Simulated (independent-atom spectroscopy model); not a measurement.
# Cs₂MoBr₆: ion backscattering

Material: Cs₂MoBr₆, density 4.417 g/cm³ (from a DFT-relaxed cell). Calculated for a thin film: kinematic factor at the mean atomic weight, Rutherford cross section in the laboratory frame with L'Ecuyer screening, area = atoms × cross section. Energy loss, isotope splitting and nuclear resonances are left out, resolution is ideal, and atoms about as light as the ion give no peak.

Conditions: 2.3 MeV ⁴He ions, scattering angle 170°.

```csv
energy (keV),assignment,relative intensity,kinematic factor,cross section (b/sr)
1885,Br,100.0,0.8195,1.21
1949,Mo,24.0,0.8473,1.74
2041,Cs,82.2,0.8873,2.98
```
